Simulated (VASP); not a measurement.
# HgSe (F-43m) in VASP: further runs

The runs below take HgSe through single point, relaxation of cell and atoms, with LDA.

Program: VASP 6.6.1. These are calculated values, not measurements. Logs are shortened: lines on timing, memory, paths and dates and some standing lists are left out, and cuts for length are marked.

## 1. The cell of the first run

Symmetry: F-43m, No. 216, cubic system. The conventional cell has a = 6.063 Å, b = 6.063 Å, c = 6.063 Å, α = 90.00°, β = 90.00°, γ = 90.00°. Hg (site symmetry -43m) has 4 Se at 2.63 Å within 3.5 Å. Within 3.5 Å of Se (site symmetry -43m) lie 4 Hg at 2.63 Å.

## 2. Single point, LDA

Contents of INCAR:

```
SYSTEM = HgSe
  PREC = Accurate
  ENCUT = 500
  EDIFF = 1E-6
  ISMEAR = 1
  SIGMA = 0.2
  LREAL = .FALSE.
  LASPH = .TRUE.
  NELM = 120
  ALGO = Normal
  ISIF = 2
  LWAVE = .FALSE.
  LCHARG = .TRUE.
  GGA = CA
  LELF = .TRUE.
  LVHAR = .TRUE.
  NBANDS = 16
  GGA_COMPAT = .FALSE.
```

Contents of KPOINTS:

```
Automatic mesh
0
G
  12 12 12
  0 0 0
```

Contents of POSCAR:

```
HgSe
1.0
    0.0000000000      3.0315508932      3.0315508932
    3.0315508932      0.0000000000      3.0315508932
    3.0315508932      3.0315508932      0.0000000000
Hg Se
1 1
Direct
    0.0000000000      0.0000000000      0.0000000000
    0.2500000000      0.2500000000      0.2500000000
```

Potentials or basis: VASP PAW LDA potentials, release 64 (Hg, Se).

Launch:

```console
$ cat potpaw_LDA.64/Hg/POTCAR potpaw_LDA.64/Se/POTCAR > POTCAR
$ mpirun -np 1 vasp_std > vasp.out
```

OUTCAR:

```text
SYSTEM = HgSe
   PREC = Accurate
   ENCUT = 500
   EDIFF = 1E-6
   ISMEAR = 1
   LREAL = .FALSE.
   LASPH = .TRUE.
   NELM = 120
   ISIF = 2
   GGA = CA

 ion  position               nearest neighbor table
   1  0.000  0.000  0.000-   2 2.63   2 2.63   2 2.63   2 2.63
   2  0.250  0.250  0.250-   1 2.63   1 2.63   1 2.63   1 2.63

  LATTYP: Found a face centered cubic cell.
 ALAT       =     6.0631017864

  Lattice vectors:

 A1 = (   0.0000000000,   3.0315508932,   3.0315508932)
 A2 = (   3.0315508932,   0.0000000000,   3.0315508932)
 A3 = (   3.0315508932,   3.0315508932,   0.0000000000)

Analysis of symmetry for initial positions (statically):
=====================================================================
 Subroutine PRICEL returns:
 Original cell was already a primitive cell.

 Routine SETGRP: Setting up the symmetry group for a
 face centered cubic supercell.

 Subroutine GETGRP returns: Found 24 space group operations
 (whereof 24 operations were pure point group operations)
 out of a pool of 48 trial point group operations.

The static configuration has the point symmetry T_d .

Analysis of symmetry for dynamics (positions and initial velocities):
=====================================================================
 Subroutine PRICEL returns:
 Original cell was already a primitive cell.

 Routine SETGRP: Setting up the symmetry group for a
 face centered cubic supercell.

 Subroutine GETGRP returns: Found 24 space group operations
 (whereof 24 operations were pure point group operations)
 out of a pool of 48 trial point group operations.

The dynamic configuration has the point symmetry T_d .

 Subroutine INISYM returns: Found 24 space group operations
 (whereof 24 operations are pure point group operations),
 and found     1 'primitive' translations

----------------------------------------------------------------------------------------

                                     Primitive cell

  volume of cell :      55.7217

  direct lattice vectors                    reciprocal lattice vectors
     0.000000000  3.031550893  3.031550893    -0.164932082  0.164932082  0.164932082
     3.031550893  0.000000000  3.031550893     0.164932082 -0.164932082  0.164932082
     3.031550893  3.031550893  0.000000000     0.164932082  0.164932082 -0.164932082

  length of vectors
     4.287260388  4.287260388  4.287260388     0.285670746  0.285670746  0.285670746

  position of ions in fractional coordinates (direct lattice)
     0.000000000  0.000000000  0.000000000
     0.250000000  0.250000000  0.250000000

  ion indices of the primitive-cell ions
   primitive index   ion index
                 1           1
                 2           2

----------------------------------------------------------------------------------------

 KPOINTS: Automatic mesh

Automatic generation of k-mesh.
 Grid dimensions read from file:
 generate k-points for:   12   12   12

 Generating k-lattice:

  Cartesian coordinates                     Fractional coordinates (reciprocal lattice)
    -0.013744340  0.013744340  0.013744340     0.083333333  0.000000000  0.000000000
     0.013744340 -0.013744340  0.013744340     0.000000000  0.083333333  0.000000000
     0.013744340  0.013744340 -0.013744340     0.000000000  0.000000000  0.083333333

  Length of vectors
     0.023805895  0.023805895  0.023805895

  Shift w.r.t. Gamma in fractional coordinates (k-lattice)
     0.000000000  0.000000000  0.000000000

 Subroutine IBZKPT returns following result:
 ===========================================

 Found     72 irreducible k-points:

 Following reciprocal coordinates:
            Coordinates               Weight
  0.000000  0.000000  0.000000      1.000000
  0.083333  0.000000  0.000000      8.000000
  0.166667  0.000000  0.000000      8.000000
  0.250000  0.000000  0.000000      8.000000
  0.333333  0.000000  0.000000      8.000000
  0.416667  0.000000  0.000000      8.000000
[... 16 lines left out ...]
  0.500000  0.166667  0.000000     24.000000
 -0.416667  0.166667  0.000000     24.000000
 [... further k-points ...]
   k-points           NKPTS =     72   k-points in BZ     NKDIM =     72   number of bands    NBANDS=     16
   number of dos      NEDOS =    301   number of ions     NIONS =      2
   total plane-waves  NPLWV =  32768
   dimension x,y,z NGX =    32 NGY =   32 NGZ =   32
   dimension x,y,z NGXF=    64 NGYF=   64 NGZF=   64
   ions per type =               1   1
   NGX,Y,Z   is equivalent  to a cutoff of  12.41, 12.41, 12.41 a.u.
   NGXF,Y,Z  is equivalent  to a cutoff of  24.82, 24.82, 24.82 a.u.
 SYSTEM =  HgSe
   PREC   = accura    normal or accurate (medium, high low for compatibility)
   ISTART =      0    job   : 0-new  1-cont  2-samecut
   ICHARG =      2    charge: 1-file 2-atom 10-const
   ISPIN  =      1    spin polarized calculation?
   LNONCOLLINEAR =      F non collinear calculations
   LSORBIT =      F    spin-orbit coupling
   LASPH  =      T    aspherical Exc in radial PAW
   ENCUT  =  500.0 eV  36.75 Ry    6.06 a.u.   7.82  7.82  7.82*2*pi/ulx,y,z
   NELM   =    120;   NELMIN=  2; NELMDL= -5     # of ELM steps
   EDIFF  = 0.1E-05   stopping-criterion for ELM
   LREAL  =      F    real-space projection
   EDIFFG = 0.1E-04   stopping-criterion for IOM
   NSW    =      0    number of steps for IOM
   IBRION =     -1    ionic relax: 0-MD 1-quasi-New 2-CG
   NFREE  =      0    steps in history (QN), initial steepest desc. (CG)
   ISIF   =      2    stress and relaxation
   ISYM   =      2    0-nonsym 1-usesym 2-fastsym
   POTIM  = 0.5000    time-step for ionic-motion
   TEBEG  =    0.0;   TEEND  =   0.0 temperature during run
   PSTRESS=    0.0 pullay stress
   NELECT =      18.0000    total number of electrons
   NUPDOWN=      -1.0000    fix difference up-down
   EMIN   =  10.00;   EMAX   =-10.00  energy-range for DOS
   EFERMI =   0.00;   METHOD = LEGACY
   ISMEAR =     1;   SIGMA  =   0.20  broadening in eV -4-tet -1-fermi 0-gaus
   EFERMI_NEDOS =   21; number of points for ismear=-14 and -15
   IALGO  =     38    algorithm
   IMIX   =      4    mixing-type and parameters
     AMIX     =   0.40;   BMIX     =  1.00
     AMIX_MAG =   1.60;   BMIX_MAG =  1.00
  volume/ion in A,a.u.               =      27.86       188.01
  Fermi-wavevector in a.u.,A,eV,Ry     =   1.123287  2.122705 17.167479  1.261774
  Thomas-Fermi vector in A             =   2.259952
   LORBIT       =      0    0 simple, 1 ext, 2 COOP (PROOUT), +10 PAW based schemes
   GGA     = CA    functional components
   LHFCALC =     F    Hartree Fock is set to
   AEXX    =    0.0000 exact exchange contribution
   IVDW    =     0    specifies the selected vdW correction
   LEPSILON=     F    determine dielectric tensor
   LRPA    =     F    only Hartree local field effects (RPA)
 non-spin polarized calculation
 Methfessel and Paxton  Order N= 1 SIGMA  =   0.20
  energy-cutoff  :      500.00
  volume of cell :       55.72
 maximum number of plane-waves:      1429
   NGX = 15   NGY = 15   NGZ = 15

 number of electron      18.0000002 magnetization

 Free energy of the ion-electron system (eV)
  ---------------------------------------------------
  ext. energy  EPLUGINS =         0.00000000
  ---------------------------------------------------
  free energy    TOTEN  =        -5.49322196 eV

  energy without entropy =       -5.49389876  energy(sigma->0) =       -5.49344756

 E-fermi :   1.7628     XC(G=0):  -9.4825

 val. band max:        1.7138939625   @ k =   0.0000   0.0000   0.0000
 cond. band min:       2.0324209814   @ k =   0.0833   0.0000   0.0000
 fundamental gap:      0.3185270190
 Fermi energy:         1.7627894260

 k-point     1 :       0.0000    0.0000    0.0000
  band No.  band energies     occupation
      1     -11.8606      2.00000
      2      -5.5489      2.00000
      3      -5.5489      2.00000
      4      -5.5489      2.00000
      5      -4.7851      2.00000
      6      -4.7851      2.00000
[... 8 lines left out ...]
     15      13.0332      0.00000
     16      13.0332      0.00000

 k-point     2 :       0.0833    0.0000    0.0000
  band No.  band energies     occupation
      1     -11.8293      2.00000
      2      -5.5390      2.00000
      3      -5.5345      2.00000
      4      -5.5345      2.00000
      5      -4.7867      2.00000
      6      -4.7867      2.00000
[... 8 lines left out ...]
     15      12.3760      0.00000
     16      12.3760      0.00000

 k-point     3 :       0.1667    0.0000    0.0000
  band No.  band energies     occupation
      1     -11.7426      2.00000
      2      -5.4963      2.00000
      3      -5.4963      2.00000
      4      -5.4961      2.00000
      5      -4.7882      2.00000
      6      -4.7882      2.00000
[... 8 lines left out ...]
     15      11.8668      0.00000
     16      11.8668      0.00000

 k-point     4 :       0.2500    0.0000    0.0000
  band No.  band energies     occupation
      1     -11.6208      2.00000
      2      -5.4483      2.00000
      3      -5.4483      2.00000
      4      -5.3859      2.00000
      5      -4.7828      2.00000
      6      -4.7828      2.00000
[... 8 lines left out ...]
     15      11.7766      0.00000
     16      11.7766      0.00000
[... 324 lines left out ...]
 k-point    22 :       0.4167    0.1667    0.0000
  band No.  band energies     occupation
      1     -11.3930      2.00000
      2      -5.3915      2.00000
      3      -5.3017      2.00000
      4      -5.0868      2.00000
      5      -4.7337      2.00000
      6      -4.7223      2.00000
[... 8 lines left out ...]
     15      12.8493      0.00000
     16      13.5260      0.00000

 k-point    23 :       0.5000    0.1667    0.0000
  band No.  band energies     occupation
      1     -11.3265      2.00000
      2      -5.3613      2.00000
      3      -5.2910      2.00000
      4      -4.8921      2.00000
      5      -4.7289      2.00000
      6      -4.5305      2.00000
[... 8 lines left out ...]
     15      12.9346      0.00000
     16      13.6304      0.00000

 k-point    24 :      -0.4167    0.1667    0.0000
  band No.  band energies     occupation
      1     -11.3178      2.00000
      2      -5.3502      2.00000
      3      -5.3012      2.00000
      4      -4.8159      2.00000
      5      -4.7549      2.00000
      6      -4.4715      2.00000
[... 8 lines left out ...]
     15      12.7253      0.00000
     16      12.8859      0.00000

 [... further k-points ...]

------------------------ aborting loop because EDIFF is reached ----------------------------------------

  FORCE on cell =-STRESS in cart. coord.  units (eV):
  Direction    XX          YY          ZZ          XY          YZ          ZX
  --------------------------------------------------------------------------------------
  -------------------------------------------------------------------------------------
  Total        0.1735241      0.1735241      0.1735241      0.0000000      0.0000000      0.0000000
  in kB        4.9893702      4.9893702      4.9893702      0.0000000      0.0000000      0.0000000
  external PRESSURE =       4.9893702 kB  Pullay stress =       0.0000000 kB

 VOLUME and BASIS-vectors are now :
 -----------------------------------------------------------------------------
  energy-cutoff  :      500.00
  volume of cell :       55.72
      direct lattice vectors                 reciprocal lattice vectors
     0.000000000  3.031550893  3.031550893    -0.164932082  0.164932082  0.164932082
     3.031550893  0.000000000  3.031550893     0.164932082 -0.164932082  0.164932082
     3.031550893  3.031550893  0.000000000     0.164932082  0.164932082 -0.164932082

 POSITION                                       TOTAL-FORCE (eV/Angst)
 -----------------------------------------------------------------------------------
      0.00000      0.00000      0.00000        -0.000000     -0.000000     -0.000000
      1.51578      1.51578      1.51578         0.000000      0.000000      0.000000
 -----------------------------------------------------------------------------------
    total drift:                               -0.000000     -0.000000     -0.000000

  FREE ENERGIE OF THE ION-ELECTRON SYSTEM (eV)
  ---------------------------------------------------
  free  energy   TOTEN  =        -5.4932219566 eV

  energy  without entropy=       -5.4938987572  energy(sigma->0) =       -5.49344756
```

Wall time 49 s (1 thread of AMD EPYC 7R13 (Zen 3), shared host); peak memory 0.17 GiB.

What came out:

```
Free energy            : -5.4932 eV
Pressure               : 0.5 GPa
Band gap on the k mesh : zero (filled and empty bands touch)
```

Caveat: spin-orbit coupling is left out, which moves the levels of the heavy elements.

## 3. Relaxation of cell and atoms, LDA

Contents of INCAR:

```
SYSTEM = HgSe
PREC     = Accurate       ! precision mode
ENCUT    = 500            ! plane-wave cutoff, eV
EDIFF    = 1E-7           ! SCF threshold, eV
ISMEAR   = 1              ! smearing method
SIGMA    = 0.2            ! smearing width, eV
LREAL    = .FALSE.        ! projectors in reciprocal space
LASPH    = .TRUE.         ! aspherical terms in the spheres
NELM     = 120            ! most SCF steps
ALGO     = Normal         ! electronic algorithm
ISIF     = 3              ! what is computed and relaxed
LWAVE    = .FALSE.        ! write WAVECAR
LCHARG   = .FALSE.        ! write CHGCAR
GGA      = CA             ! functional
IBRION   = 2              ! ionic algorithm
NSW      = 80             ! ionic steps
EDIFFG   = -0.001         ! ionic threshold
GGA_COMPAT= .FALSE.      
NELMIN   = 4
```

KPOINTS is that of step 2.

POSCAR is that of step 2.

Potentials or basis: VASP PAW LDA potentials, release 64 (Hg, Se).

Launch:

```console
$ cat potpaw_LDA.64/Hg/POTCAR potpaw_LDA.64/Se/POTCAR > POTCAR
$ mpirun -np 1 vasp_std > vasp.out
```

It used 69 s of CPU time on 1 thread of AMD EPYC 7R13 Processor (Zen 3), on a shared host.

The run converged. Its results:

- Free energy: -5.4940 eV
- Relaxed volume: 28.11 Å³/atom
- Relaxed cell: a = 4.300 Å, b = 4.300 Å, c = 4.300 Å, α = 60.00°, β = 60.00°, γ = 60.00°
- Space group after relaxing (to 0.05 Å): F-43m (No. 216)
- Energy gained by relaxing: 0.4 meV/atom
- Ionic steps: 3
- Pressure after relaxing: 0.0 GPa
- Band gap on the k mesh: zero (filled and empty bands touch)

Step by step:
| step | energy change (eV) | largest force (eV/Å) | pressure (GPa) | volume (Å³) |
| --- | --- | --- | --- | --- |
| 1 | 0.0000 | 0.0000 | 0.49 | 55.72 |
| 2 | -0.0006 | 0.0000 | -0.21 | 56.42 |
| 3 | -0.0008 | 0.0000 | 0.00 | 56.21 |

Final structure:
```
CELL_PARAMETERS angstrom
0.00000 3.04046 3.04046
3.04046 0.00000 3.04046
3.04046 3.04046 0.00000
ATOMIC_POSITIONS crystal
Hg 0.00000 0.00000 0.00000
Se 0.25000 0.25000 0.25000
```

Levels at points of the mesh, in eV from the Fermi level:
| k point | band 6 | band 7 | band 8 | band 9 | band 10 | band 11 | band 12 | band 13 |
| --- | --- | --- | --- | --- | --- | --- | --- | --- |
| (0.00, 0.00, 0.00) | -6.51 | -1.16 | -0.05 | -0.05 | -0.05 | 5.34 | 5.34 | 5.34 |
| (0.50, 0.00, 0.00) | -6.19 | -5.64 | -1.03 | -1.03 | 0.93 | 6.10 | 6.10 | 6.75 |
| (0.50, 0.50, 0.00) | -6.15 | -5.20 | -2.38 | -2.38 | 2.64 | 2.75 | 8.19 | 9.65 |

Caveat: spin-orbit coupling is left out, which moves the levels of the heavy elements.
